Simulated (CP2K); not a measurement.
# TiC (Fm-3m) in CP2K: settings compared

Aim: see how the results for TiC move with the level of theory and the settings. Levels: PBE, LDA, PBEsol. Tasks: atomic charges.

Program: CP2K 2026.2. These are calculated values, not measurements. Logs are shortened: lines on timing, memory, paths and dates and some standing lists are left out, and cuts for length are marked.

## 1. The crystal as given

The structure is cubic, space group Fm-3m (No. 225). The conventional cell has a = 4.331 Å, b = 4.331 Å, c = 4.331 Å, α = 90.00°, β = 90.00°, γ = 90.00°. Around Ti (site symmetry m-3m) lie 6 C at 2.17 Å. C (site symmetry m-3m) is surrounded by 6 Ti at 2.17 Å.

The cell is a database's computed one.

## 2. Atomic charges, PBE

The input, tic_charges.inp:

```
&GLOBAL
  PROJECT tic_charges
  RUN_TYPE ENERGY_FORCE
  PRINT_LEVEL LOW
&END GLOBAL
&FORCE_EVAL
  METHOD QS
  STRESS_TENSOR ANALYTICAL
  &DFT
    BASIS_SET_FILE_NAME BASIS_MOLOPT_UZH
    POTENTIAL_FILE_NAME POTENTIAL_UZH
    &MGRID
      CUTOFF 675
      REL_CUTOFF 60
      NGRIDS 4
    &END MGRID
    &QS
      METHOD GPW
      EPS_DEFAULT 1.0E-9
    &END QS
    &KPOINTS
      SCHEME MONKHORST-PACK 11 11 11
      GAMMA_CENTERED T
      SYMMETRY T
      SYMMETRY_BACKEND SPGLIB
    &END KPOINTS
    &SCF
      SCF_GUESS ATOMIC
      EPS_SCF 1.0E-6
      MAX_SCF 100
      ADDED_MOS 13
      CHOLESKY OFF
      EPS_EIGVAL 1.0E-7
      &DIAGONALIZATION ON
        ALGORITHM STANDARD
      &END DIAGONALIZATION
      &MIXING ON
        METHOD BROYDEN_MIXING
        ALPHA 0.4
        BETA 1.5
        NBUFFER 8
      &END MIXING
      &SMEAR ON
        METHOD FERMI_DIRAC
        ELECTRONIC_TEMPERATURE 580.23
      &END SMEAR
    &END SCF
    &XC
      &XC_FUNCTIONAL PBE
      &END XC_FUNCTIONAL
    &END XC
    &PRINT
      &KPOINTS ON
      &END KPOINTS
      &MULLIKEN ON
      &END MULLIKEN
      &MO ON
        ENERGIES T
        OCCUPATION_NUMBERS T
        &EACH
          QS_SCF 0
        &END EACH
        ADD_LAST NUMERIC
      &END MO
      &LOWDIN ON
      &END LOWDIN
      &HIRSHFELD ON
        SHAPE_FUNCTION GAUSSIAN
      &END HIRSHFELD
      &VORONOI ON
        VORONOI_RADII COVALENT
      &END VORONOI
    &END PRINT
  &END DFT
  &SUBSYS
    &CELL
      ABC 3.0627889610 3.0627889610 3.0627889610
      ALPHA_BETA_GAMMA 59.9999999997 60.0000000005 60.0000000004
      PERIODIC XYZ
    &END CELL
    &COORD
      Ti  0.0000000000 0.0000000000 0.0000000000
      C   3.0627889610 1.7683020311 1.2503783574
    &END COORD
    &KIND Ti
      BASIS_SET TZVP-MOLOPT-PBE-GTH-q12
      POTENTIAL GTH-PBE-q12
    &END KIND
    &KIND C
      BASIS_SET TZVP-MOLOPT-PBE-GTH-q4
      POTENTIAL GTH-PBE-q4
    &END KIND
    &PRINT
      &ATOMIC_COORDINATES ON
      &END ATOMIC_COORDINATES
      &CELL ON
      &END CELL
      &SYMMETRY ON
      &END SYMMETRY
    &END PRINT
  &END SUBSYS
  &PRINT
    &FORCES ON
    &END FORCES
    &STRESS_TENSOR ON
    &END STRESS_TENSOR
  &END PRINT
&END FORCE_EVAL
```

Potentials or basis: POTENTIAL_UZH Ti GTH-PBE-q12, C GTH-PBE-q4; TZVP-MOLOPT-PBE-GTH basis.

Launch:

```bash
OMP_NUM_THREADS=1 cp2k.psmp -i tic_charges.inp -o tic_charges.out
```

tic_charges.out:

```text

 CP2K| version string:                                       CP2K version 2026.2
 CP2K| Input file name                                           tic_charges.inp

 GLOBAL| Force Environment number                                              1
 GLOBAL| Basis set file name                                    BASIS_MOLOPT_UZH
 GLOBAL| Potential file name                                       POTENTIAL_UZH
 GLOBAL| MM Potential file name                                     MM_POTENTIAL
 GLOBAL| Coordinate file name                                      __STD_INPUT__
 GLOBAL| Method name                                                        CP2K
 GLOBAL| Project name                                                tic_charges
 GLOBAL| Run type                                                   ENERGY_FORCE
 GLOBAL| FFT library                                                       FFTW3
[... 8 lines left out ...]
 GLOBAL| CPU model name                                                  UNKNOWN

 CELL| Volume [angstrom^3]:                                            20.315907
 CELL| Vector a [angstrom]:       3.063     0.000     0.000   |a| =     3.062789
 CELL| Vector b [angstrom]:       1.531     2.652     0.000   |b| =     3.062789
 CELL| Vector c [angstrom]:       1.531     0.884     2.501   |c| =     3.062789
 CELL| Angle (b,c), alpha [degree]:                                    60.000000
 CELL| Angle (a,c), beta  [degree]:                                    60.000000
 CELL| Angle (a,b), gamma [degree]:                                    60.000000
 CELL| Numerically orthorhombic:                                              NO
 CELL| Periodicity                                                           XYZ

 CELL_REF| Volume [angstrom^3]:                                        20.315907
 CELL_REF| Vector a [angstrom     3.063     0.000     0.000   |a| =     3.062789
 CELL_REF| Vector b [angstrom     1.531     2.652     0.000   |b| =     3.062789
 CELL_REF| Vector c [angstrom     1.531     0.884     2.501   |c| =     3.062789
 CELL_REF| Angle (b,c), alpha [degree]:                                60.000000
 CELL_REF| Angle (a,c), beta  [degree]:                                60.000000
 CELL_REF| Angle (a,b), gamma [degree]:                                60.000000
 CELL_REF| Numerically orthorhombic:                                          NO
[... 11 lines left out ...]

  Total number of            - Atomic kinds:                                   2
                             - Atoms:                                          2
                             - Shell sets:                                     2
                             - Shells:                                        18
                             - Primitive Cartesian functions:                 11
                             - Cartesian basis functions:                     59
                             - Spherical basis functions:                     52

  Maximum angular momentum of- Orbital basis functions:                        3
                             - Local part of the GTH pseudopotential:          2
                             - Non-local part of the GTH pseudopotential:      3

 MODULE QUICKSTEP: ATOMIC COORDINATES IN ANGSTROM

   Atom Kind Element         X             Y             Z       Z(eff)     Mass
[... 123 lines left out ...]
  Self energy of the core charge distribution:               -119.95781514469986
  Core Hamiltonian energy:                                     31.08879099373184
  Hartree energy:                                              34.13384968317539
  Exchange-correlation energy:                                 -9.08741902243143
  Electronic entropic energy:                                  -0.00008772307133
  Fermi energy:                                                 0.44424139881137

  Total energy:                                               -63.82268121326504
  Total energy (extrapolated to T->0):                        -63.82263735172938

 MO| EIGENVALUES AND OCCUPATION NUMBERS FOR K POINT 1
 MO|
 MO|  Index      Eigenvalue [a.u.]        Eigenvalue [eV]             Occupation
 MO|      1              -1.634043             -44.464581               2.000000
 MO|      2              -0.774179             -21.066475               2.000000
 MO|      3              -0.757823             -20.621425               2.000000
 MO|      4              -0.757823             -20.621425               2.000000
 MO|      5               0.109207               2.971684               2.000000
 MO|      6               0.233369               6.350296               2.000000
[... 372 lines left out ...]
 MO|     20               1.578855              42.962841               0.000000
 MO|     21               1.625637              44.235832               0.000000
 MO| Sum:                                                              16.000000
 MO| E(Fermi):            0.444241 a.u.         12.088423 eV
 MO| Band gap:            0.111451 a.u.          3.032735 eV

 [... the levels of further k-points ...]

 !-----------------------------------------------------------------------------!
                     Mulliken Population Analysis

 #  Atom  Element  Kind  Atomic population                           Net charge
       1     Ti       1         12.009117                             -0.009117
       2     C        2          3.990883                              0.009117
 # Total charge                             16.000000                 -0.000000

 !-----------------------------------------------------------------------------!

 !-----------------------------------------------------------------------------!
                           Hirshfeld Charges

  #Atom  Element  Kind  Ref Charge     Population                    Net charge
      1       Ti     1      12.000         13.045                        -1.045
      2       C      2       4.000          2.955                         1.045

  Total Charge                                                           -0.000
 !-----------------------------------------------------------------------------!

 VORONOI| Collecting electron density from MPI ranks and sending to library...
 VORONOI| Voronoi integration finished.

 LOWDIN POPULATION ANALYSIS

 #  Atom  Element  Kind  Atomic population                           Net charge
       1     Ti       1         12.635748                             -0.635748
       2     C        2          3.364252                              0.635748
 # Total charge                             16.000000                 -0.000000

 ENERGY| Total FORCE_EVAL ( QS ) energy [hartree]            -63.822681578074544

 FORCES| Atomic forces [hartree/bohr]
 FORCES|   Atom     x               y               z               |f|
 FORCES|      1  3.42796131E-12 -5.32589435E-12  3.93974623E-12   7.45906628E-12
 FORCES|      2 -3.50898138E-12  5.44310039E-12 -4.00457024E-12   7.61425472E-12
 FORCES| Sum    -8.10200634E-14  1.17206038E-13 -6.48240095E-14
 FORCES| Total atomic force                                       1.56536444E-13

 STRESS| Analytical stress tensor [bar]
 STRESS|                        x                   y                   z
 STRESS|      x        8.02441962385E+03  -4.12110027901E-02  -6.29531794781E-02
 STRESS|      y       -4.12110027901E-02   8.02442143932E+03   7.40139016999E-02
 STRESS|      z       -6.29531794781E-02   7.40139016999E-02   8.02810899845E+03
 STRESS| 1/3 Trace                                             8.02565002054E+03
 STRESS| Determinant                                           5.16940574503E+11

 STRESS| Eigenvectors and eigenvalues of the analytical stress tensor [bar]
 STRESS|                        1                   2                   3
 STRESS| Eigenvalues   8.02437929797E+03   8.02445917874E+03   8.02811158492E+03
 STRESS|      x           0.713311492383     -0.700634295191     -0.017271341480
 STRESS|      y           0.700844651453      0.713026645490      0.020242958060
 STRESS|      z          -0.001867983974     -0.026544061924      0.999645899012
```

Run time: 1.7 min. Hardware: 1 thread of Arm Neoverse V1, shared host; peak memory 0.33 GiB.

What came out:

```
Free energy            : -1736.7035 eV
Pressure               : 0.8 GPa
Band gap on the k mesh : none (metal or under the smearing width)
Mulliken charges       : Ti -0.01; C +0.01 e
Hirshfeld charges      : Ti -1.04; C +1.04 e
Voronoi charges        : Ti -0.64; C +0.64 e
```

Caveat: Hirshfeld charges from Gaussian shapes aren't those from atomic densities; Mulliken charges move with the basis; the basis of atomic orbitals isn't converged, which shifts pressures, moduli and gaps.

## 3. Atomic charges, LDA

Edit tic_charges.inp of step 2 so:

```diff
@@ -48,3 +48,7 @@
     &XC
-      &XC_FUNCTIONAL PBE
+      &XC_FUNCTIONAL
+        &LDA_X
+        &END LDA_X
+        &LDA_C_PW
+        &END LDA_C_PW
       &END XC_FUNCTIONAL
```

Potentials or basis: POTENTIAL_UZH Ti GTH-PBE-q12, C GTH-PBE-q4; TZVP-MOLOPT-PBE-GTH basis.

Launch:

```bash
OMP_NUM_THREADS=1 cp2k.psmp -i tic_charges.inp -o tic_charges.out
```

Wall time 1.8 min (1 thread of Arm Neoverse V1, shared host); peak memory 0.32 GiB.

It converged, with:

* Free energy: -1732.8396 eV
* Pressure: -9.4 GPa
* Band gap on the k mesh: none (metal or under the smearing width)
* Mulliken charges: Ti -0.13; C +0.13 e
* Hirshfeld charges: Ti -1.07; C +1.07 e
* Voronoi charges: Ti -0.68; C +0.68 e

Levels at points of the mesh, in eV from the Fermi level:
| k point | band 4 | band 5 | band 6 | band 7 | band 8 | band 9 | band 10 | band 11 | band 12 | band 13 |
| --- | --- | --- | --- | --- | --- | --- | --- | --- | --- | --- |
| (0.00, 0.00, 0.00) | -32.35 | -12.44 | 0.58 | 0.58 | 0.58 | 1.67 | 1.67 | 1.67 | 1.68 | 1.68 |

Caveat: Hirshfeld charges from Gaussian shapes aren't those from atomic densities; Mulliken charges move with the basis; the potentials were made for another functional, which shifts forces and pressure; the basis of atomic orbitals isn't converged, which shifts pressures, moduli and gaps.

## 4. Atomic charges, PBEsol

Edit tic_charges.inp of step 3 so:

```diff
@@ -49,6 +49,6 @@
       &XC_FUNCTIONAL
-        &LDA_X
-        &END LDA_X
-        &LDA_C_PW
-        &END LDA_C_PW
+        &GGA_X_PBE_SOL
+        &END GGA_X_PBE_SOL
+        &GGA_C_PBE_SOL
+        &END GGA_C_PBE_SOL
       &END XC_FUNCTIONAL
```

Launch:

```bash
OMP_NUM_THREADS=1 cp2k.psmp -i tic_charges.inp -o tic_charges.out
```

Wall time 1.7 min (1 thread of Arm Neoverse V1, shared host); peak memory 0.33 GiB.

The run converged. Its results:

```
Free energy            : -1733.7954 eV
Pressure               : -5.4 GPa
Band gap on the k mesh : none (metal or under the smearing width)
Mulliken charges       : Ti -0.11; C +0.11 e
Hirshfeld charges      : Ti -1.06; C +1.06 e
Voronoi charges        : Ti -0.66; C +0.66 e
```

Levels at points of the mesh, in eV from the Fermi level:
```csv
k point,band 5,band 6,band 7,band 8,band 9,band 10,band 11,band 12
"(0.00, 0.00, 0.00)",-12.47,0.61,0.61,0.61,1.65,1.65,1.65,1.68
```

Caveat: Hirshfeld charges from Gaussian shapes aren't those from atomic densities; Mulliken charges move with the basis; the potentials were made for another functional, which shifts forces and pressure; the basis of atomic orbitals isn't converged, which shifts pressures, moduli and gaps.

## 5. Summary

| level | gap on the mesh (eV) | pressure (GPa) |
| --- | --- | --- |
| PBE | none | 0.8 |
| LDA | none | -9.4 |
| PBEsol | none | -5.4 |

Alike in all rows: task atomic charges; potentials or basis POTENTIAL_UZH Ti GTH-PBE-q12, C GTH-PBE-q4; TZVP-MOLOPT-PBE-GTH basis; no spin polarisation; cell as given; k mesh 11 × 11 × 11; smearing fermi-dirac 0.05 eV.

Caveats: the basis of atomic orbitals isn't converged, which shifts pressures, moduli and gaps; the potentials were made for another functional, which shifts forces and pressure (some runs).

Absolute energies hang on the potentials; compare differences alone.
